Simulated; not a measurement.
Li2ZnCl4: 37Cl NMR of the central transition

Cell: a computed structure from the Materials Project (it need not be an observed phase), atoms as given.

Space group Fd-3m:1 (No. 227); a = 10.2849 Å.

| site | Wyckoff | site symmetry | x | y | z |
| --- | --- | --- | --- | --- | --- |
| Li | 16c | .-3m | 0.3750 | 0.3750 | 0.1250 |
| Zn | 8b | -43m | 0.0000 | 0.0000 | 0.5000 |
| Cl | 32e | .3m | 0.3783 | 0.6217 | 0.1217 |

One atom of each set is listed; the run and its k-mesh use a cell of 14 atoms with edges of 7.27, 7.27, 7.27 Å.

Computed with an electronic-structure code: DFT, r2SCAN, plane waves and PAW, scalar-relativistic, 500 eV cutoff, Γ-centred 5×5×5 k-points, Fermi–Dirac smearing 0.02 eV.

37Cl has I = 3/2 and Q = -63.93 mb (Pyykkö 2018); at 21.1 T its Larmor frequency is ν₀ = 73.4 MHz. Only the quadrupole interaction is simulated: positions count from each site's isotropic chemical shift, and shift anisotropy, dipolar and J coupling are left out.

Question: Give C_Q, η, the quadrupolar product P_Q = |C_Q|(1 + η²/3)^½, the second-order isotropic shift and the breadth of the pattern (static powder) for each Cl site.

Answer: 

```tsv
site	first shell	C_Q (MHz)	η	P_Q (MHz)	δ_QIS (ppm)	breadth (kHz)
Cl	1 Zn at 2.29 Å, 3 Li at 2.54 Å	-18.0	0.00	18.0	-1501	574
```

δ_QIS = −(ν_Q²/30ν₀²)[I(I+1) − 3/4](1 + η²/3) × 10⁶ ppm with ν_Q = 3|C_Q|/[2I(2I−1)]; it falls as 1/B₀² in ppm, and the breadth as 1/B₀ in kHz.

An axis of threefold or higher order runs through Cl, so V_zz lies along it and η is zero.

The run behind this (14 atoms in its input) needed 35 s of wall time on one thread of Arm Neoverse V2. Launch command: `dft run input.yaml --threads 1 --pin off --max-ram 2560MiB --backend cpu --events-out ev --progress --plain --runs-dir out`. The host was shared, so the time is rough. The program was a development build.
